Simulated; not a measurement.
Is this CrF₂ result the lowest state?

We look at CrF₂: an experimental structure (space group P2_1/c), with 6 atoms per cell. Source: COD entry 9009095; it may be a high-temperature, high-pressure or metastable form.

Level of theory: DFT, PBE+U, PAW, plane waves, scalar-relativistic.

```yaml
crystal:
  lattice:
    - [3.50500095, 0.0, 0.0]
    - [0.0, 4.718, 0.0]
    - [-2.9693198, 0.0, 4.70158162]
  atoms:
    - { symbol: Cr, position: [0.0, 0.0, 0.0], spin: 3.0 }
    - { symbol: Cr, position: [0.0, 0.5, 0.5], spin: -3.0 }
    - { symbol: F, position: [0.253, 0.297, 0.297] }
    - { symbol: F, position: [0.747, 0.797, 0.203] }
    - { symbol: F, position: [0.747, 0.703, 0.703] }
    - { symbol: F, position: [0.253, 0.203, 0.797] }
magnetization:
  spin_polarized: true
hamiltonian:
  xc: pbe
  pseudopotentials: { kind: paw }
  hubbard: { sites: [{ species: Cr, l: d, u_eff: 3.7 }] }
basis:
  ecutwfc: 420
kpoints:
  mp_grid: { grid: [7, 5, 5] }
scf:
  occupations: { method: fermi_dirac, width: 0.02 }
  lower_state_search: "off"
output:
  forces: true
  stress: true
```

Time: 19 s on 2 threads of Arm Neoverse V1, with other jobs on the host, peak memory 0.76 GiB.

The end of the output:

```
SCF converged after 11 iterations
Magnetization: 0.0000 μB (28.0000 up, 28.0000 down)
Absolute magnetization: 7.9824 μB (∫|ρ↑−ρ↓|, with the PAW one-centre terms)
Spin contamination: 4.0004 ħ² per cell (⟨S²⟩ above its minimum at these occupations)
Per-site moments (μB) at R_I (Å): [(3.0846, 0.8160), (-3.0846, 0.8160), (-0.0114, 0.8160), (0.0114, 0.8160), (-0.0114, 0.8160), (0.0114, 0.8160)]
Free energy (F): -9989.112752 eV
Harris-Foulkes:  -9989.112752 eV  (|F-HF|=4.50e-8)
Internal energy: -9989.112752 eV  (E = F + TS)
E sigma→0 (E₀):  -9989.112752 eV
Fermi energy:    7.980046 eV
--- Forces (eV/Å), atoms counted from 1 ---
  atom   1  Cr     0.00000000     0.00000000     0.00000000
  atom   2  Cr     0.00000000     0.00000000     0.00000000
  atom   3  F      0.05293484     0.10808676     0.10713856
  atom   4  F     -0.05293643     0.10808836    -0.10714011
  atom   5  F     -0.05293484    -0.10808676    -0.10713856
  atom   6  F      0.05293643    -0.10808836     0.10714011
--- Stress (GPa, compression-positive) ---
        5.561795       0.000001      -0.323470
        0.000001       5.395765      -0.000020
       -0.323381      -0.000020       5.454856
  P = ⅓ Tr σ = 5.4708 GPa (54.708 kbar)
```

A static U favours moments and orbital order; the result depends on U and need not be the measured state.

Site moments are taken inside atomic spheres and don't add up to the total.

Eigenvalues of the Hubbard occupation matrices: Cr1 up 0.17 0.97 0.99 0.99 0.99, down 0.03 0.03 0.05 0.06 0.13; Cr2 up 0.03 0.03 0.05 0.06 0.13, down 0.17 0.97 0.99 0.99 0.99.

Task: The run converged. Is this the lowest state of the cell, and if not, what lies lower and how is it reached?

Result: As far as the runs go, yes: it is the lowest of 5 states reached by 14 converged runs, and the next lies 0.4 meV/atom higher (ferromagnetic, site moments Cr1 3.10, Cr2 3.10 μB, total 8.00 μB per cell, a gap of 2.60 eV on the k-mesh). That doesn't prove a ground state. States within about 5 meV/atom are too close for this mesh, smearing and search to settle their order. Only collinear orders within this cell were tried; the true ground state may need a larger cell.
